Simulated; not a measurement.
Set up this calculation, as the native input.

| Property | Result |
| --- | --- |
| Task | single point |
| Functional | r2SCAN |
| Dispersion | rVV10 |
| Potentials or basis | built-in PAW |
| Cutoff | 500 eV (not typed: the program's choice for these potentials) |
| k mesh | 10 × 10 × 10 |
| Occupations | methfessel-paxton, width 0.1 eV |
| Spin | no spin polarisation |

Crystal: Ca2CuCl2O2.

```
Cu Ca Cl O
1.0
    -1.93300    1.93300    7.48750
     1.93300   -1.93300    7.48750
     1.93300    1.93300   -7.48750
Cu Ca Cl O
1 2 2 2
Direct
  0.00000 0.00000 0.00000
  0.60430 0.60430 0.00000
  0.39570 0.39570 0.00000
  0.81740 0.81740 0.00000
  0.18260 0.18260 0.00000
  0.00000 0.50000 0.50000
  0.50000 0.00000 0.50000
```

These files were run (other wordings do the same):

input.yaml

```yaml
crystal:
  lattice: { a: 3.866, b: 3.866, c: 14.975, alpha: 90.0, beta: 90.0, gamma: 90.0 }
  space_group: 139
  reduce_to_primitive: true
  atoms:
    - { symbol: Cu, wyckoff: "2a", position: [0.0, 0.0, 0.0] }
    - { symbol: Ca, wyckoff: "4e", position: [0.5, 0.5, 0.1043] }
    - { symbol: Cl, wyckoff: "4e", position: [0.5, 0.5, 0.3174] }
    - { symbol: O, wyckoff: "4c", position: [0.5, 0.0, 0.0] }
hamiltonian:
  xc: r2scan
  pseudopotentials: { kind: paw, core: large }
  dispersion: rvv10
kpoints:
  mp_grid: { grid: [10, 10, 10] }
scf:
  occupations: { method: methfessel_paxton, width: 0.1 }
output:
  forces: true
  stress: true
  eigenvalues: true
```

Potentials or basis: built-in PAW.

Command:

```bash
$ dft run input.yaml --threads 4 --pin off --max-ram 10240MiB --backend cpu --events-out ev --progress --plain --runs-dir out
```

It gave:

```json
{
  "Pressure": "-1.7 GPa",
  "Largest force": "0.040 eV/Å",
  "Band gap on the k mesh": "none (metal or under the smearing width)"
}
```

Caveat: an odd number of electrons without spin polarisation forces a metal; a magnetic or distorted state may lie lower; the run has no spin polarisation; semilocal functionals often make such compounds metallic where correlation or magnetic order opens a gap, which also shifts bond lengths; pairwise dispersion overbinds metals, which lowers pressure and volume; the PAW data sets come from PBE, with cores solved anew for the run's functional, which leaves a small shift of forces and pressure.

It took 19 s on 4 threads of AMD EPYC 7R43 64-Core Processor (Zen 3), on a shared host, peak memory 1 GiB.
